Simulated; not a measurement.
Crystal: CrSBr.

```
Br Cr S
1.0
     3.54046    0.00000    0.00000
     0.00000    4.75547    0.00000
     0.00000    0.00000    8.39404
Br Cr S
2 2 2
Direct
  0.50000 0.50000 0.33404
  0.00000 0.00000 0.66596
  0.00000 0.50000 0.12126
  0.50000 0.00000 0.87874
  0.00000 0.00000 0.07050
  0.50000 0.50000 0.92950
```

The cell is a database's computed one.

Program: an electronic-structure code. Alike in all runs: spin collinear, ferromagnetic start; cell as given; smearing fermi-dirac 0.05 eV.

Order these runs on this cell by their pressure, lowest first.
A. level PBE; potentials or basis built-in PAW; k mesh 10 × 8 × 5; cutoff (eV) 420
B. level PBEsol; potentials or basis built-in PAW; k mesh 8 × 6 × 3; cutoff (eV) 420; points for each segment of the path 14
C. level LDA; potentials or basis JTH PAW LDA; k mesh 8 × 6 × 3; cutoff (eV) 1260; points for each segment of the path 14
D. level rPW86-PBE; potentials or basis built-in PAW; k mesh 8 × 6 × 3; cutoff (eV) 420; points for each segment of the path 14

C (-4.8 GPa), B (-2.9 GPa), A (0.2 GPa), D (3.0 GPa).

Caveats: only a ferromagnetic start was run, and an antiferromagnetic order may lie lower in energy; the PAW data sets come from PBE, with cores solved anew for the run's functional, which leaves a small shift of forces and pressure (some runs).

Wall times with 6 atoms in the input: PBE single point, 54 s; rPW86-PBE band structure, 56 s; PBEsol band structure, 73 s; LDA band structure, 4.3 min. They ran on 2 threads of Arm Neoverse V1. This isn't a like-for-like benchmark. The hosts were shared, so the times are rough. The program was a development build.
